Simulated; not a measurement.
LaCuS₂ single point

input.yaml

```yaml
crystal:
  lattice:
    - [6.651679, 0.0, 0.0]
    - [0.0, 7.346936, 0.0]
    - [-1.057147, 0.0, 6.879562]
  atoms:
    - { symbol: La, position: [0.80688, 0.05472, 0.19758] }
    - { symbol: La, position: [0.19312, 0.55472, 0.30242] }
    - { symbol: La, position: [0.19312, 0.94528, 0.80242] }
    - { symbol: La, position: [0.80688, 0.44528, 0.69758] }
    - { symbol: S, position: [0.4147, 0.6184, 0.7194] }
    - { symbol: S, position: [0.5853, 0.1184, 0.7806] }
    - { symbol: S, position: [0.5853, 0.3816, 0.2806] }
    - { symbol: S, position: [0.4147, 0.8816, 0.2194] }
    - { symbol: Cu, position: [0.4112, 0.15223, 0.4342] }
    - { symbol: Cu, position: [0.5888, 0.65223, 0.0658] }
    - { symbol: Cu, position: [0.5888, 0.84777, 0.5658] }
    - { symbol: Cu, position: [0.4112, 0.34777, 0.9342] }
    - { symbol: S, position: [0.0873, 0.2281, 0.5015] }
    - { symbol: S, position: [0.9127, 0.7281, 0.9985] }
    - { symbol: S, position: [0.9127, 0.7719, 0.4985] }
    - { symbol: S, position: [0.0873, 0.2719, 0.0015] }
  symmetry: { tolerance: 0.0003 }
kpoints:
  mp_grid: { grid: [4, 4, 4], shift: [0, 0, 0] }
magnetization:
  spin_polarized: false
scf:
  occupations: { method: fermi_dirac, width: 0.0342 }
  lower_state_search: "off"
  max_iter: 200
hamiltonian:
  pseudopotentials: { kind: paw }
  xc: pbe
basis:
  ecutwfc: 420
  fft_grid_basis: typed
output:
  forces: true
  stress: true
  eigenvalues: true
  bader: true
  populations: true
  elf: true
  write_potential: true
  volumetric_format: npy
  dos:
    e_range: [-12, 8]
    de: 0.05
    projected: { site_lists: { Cu: [Cu], La: [La], S: [S] } }
checkpoint:
  read: saved_state
```

The run starts from an earlier solution of this cell. 

Output (shortened):

```
Free energy (F): -58741.0815 eV
Harris-Foulkes:  -58741.0815 eV  (|F-HF|=2.08e-8)
Internal energy: -58741.0815 eV  (E = F + TS)
E sigma→0 (E₀):  -58741.0815 eV
Fermi energy:    10.4189 eV
--- Per-component energies (eV) ---
  E_band       = -1942.8855
  E_kinetic    = 2824.5678
  E_local      = -27158.2700  (includes V_loc(G=0)·N_el)
  E_nonlocal   = 2206.2877
  E_hartree    = 12047.9815
  E_xc         = -1691.7859
  E_vxc        = -1751.1927  (∫ρ·V_xc dr)
  E_paw        = -33152.9507  (= ΣΔE_a)
  E_vpaw       = -2160.2594  (= ΣTr[D̂ρ^β])
  E_aug_tail   = 0.0011  (compensation charges beyond the density's cutoff)
  E_ewald      = -13816.9130
  E_smearing   =  0.0000  (= −TS)
--- Forces (eV/Å), atoms counted from 1 ---
  atom   1  La     0.0467    -0.0859     0.0273
  atom   2  La    -0.0467    -0.0859    -0.0273
  atom   3  La    -0.0467     0.0859    -0.0273
  atom   4  La     0.0467     0.0859     0.0273
  atom   5  S      0.1193     0.0103     0.1765
  atom   6  S     -0.1193     0.0103    -0.1765
  atom   7  S     -0.1193    -0.0103    -0.1765
  atom   8  S      0.1193    -0.0103     0.1765
  atom   9  Cu     0.0502     0.0071     0.0825
  atom  10  Cu    -0.0502     0.0071    -0.0825
  atom  11  Cu    -0.0502    -0.0071    -0.0825
  atom  12  Cu     0.0502    -0.0071     0.0825
  atom  13  S      0.1242    -0.0512    -0.0825
  atom  14  S     -0.1242    -0.0512     0.0825
  atom  15  S     -0.1242     0.0512     0.0825
  atom  16  S      0.1242     0.0512    -0.0825
--- Stress (GPa, compression-positive) ---
       -0.5203       0.0000       0.1835
        0.0000      -1.0416       0.0000
        0.1835       0.0000      -0.7212
  P = ⅓ Tr σ = -0.7611 GPa (-7.611 kbar)
--- Löwdin populations: 16 sites ---
  site symbol       q [e]
     0     La     10.5712
     1     La     10.5712
     2     La     10.5712
     3     La     10.5712
     4      S      6.4915
     5      S      6.4915
     6      S      6.4915
     7      S      6.4915
     8     Cu     18.3669
     9     Cu     18.3669
    10     Cu     18.3669
    11     Cu     18.3669
    12      S      6.3831
    13      S      6.3831
    14      S      6.3831
    15      S      6.3831
  spilling = 0.0045 (of n_electrons = 168.0000)
```

Total energies depend on the potentials used, so only differences within one code and one set of settings carry meaning.

Origin: a database entry at a rescaled volume. Caveats: f levels without a U or exact exchange are poorly placed.

The run behind this (16 atoms in its input) needed 3.7 min of wall time on one thread (processor not recorded). The program was a development build.
